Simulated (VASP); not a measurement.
A run of VASP 6.6.1 is set up as follows.

The input INCAR:

```
SYSTEM = GaP
PREC = Accurate
ENCUT = 600
EDIFF = 1E-6
ISMEAR = -1
SIGMA = 0.05
LREAL = .False.
LASPH = .True.
NELM = 80
ALGO = Fast
ISIF = 3
LWAVE = .False.
LCHARG = .False.
GGA = PE
IBRION = 2
NSW = 60
EDIFFG = -0.01
```

The input KPOINTS:

```
regular mesh
0
Gamma
  8 8 4
  0 0 0
```

Contents of POSCAR:

```
GaP
1.0
    3.8417188846      0.0000000000      0.0000000000
   -1.9208594423      3.3270261483      0.0000000000
    0.0000000000      0.0000000000      6.3329327300
Ga P
2 2
Direct
    0.3333333333      0.6666666667      0.0000544900
    0.6666666667      0.3333333333      0.5000544900
    0.3333333333      0.6666666667      0.3739455100
    0.6666666667      0.3333333333      0.8739455100
```

Potentials or basis: VASP PAW PBE potentials, release 64 (Ga_d, P).

Launch:

```console
$ cat potpaw_PBE.64/Ga_d/POTCAR potpaw_PBE.64/P/POTCAR > POTCAR
$ mpirun -np 1 vasp_std > vasp.out
```

(1) Estimate the relaxed cell.

(2) Estimate the space group after relaxing (to 0.05 Å).

Results:

(1) a = 3.880 Å, b = 3.880 Å, c = 6.395 Å, α = 90.00°, β = 90.00°, γ = 120.00°.

(2) P6_3mc (No. 186).

The PBE cell relaxation behind this (4 atoms in its input) needed 87 s of wall time on one MPI rank of Intel Xeon Platinum 8559C (Emerald Rapids). The host was shared with other jobs.
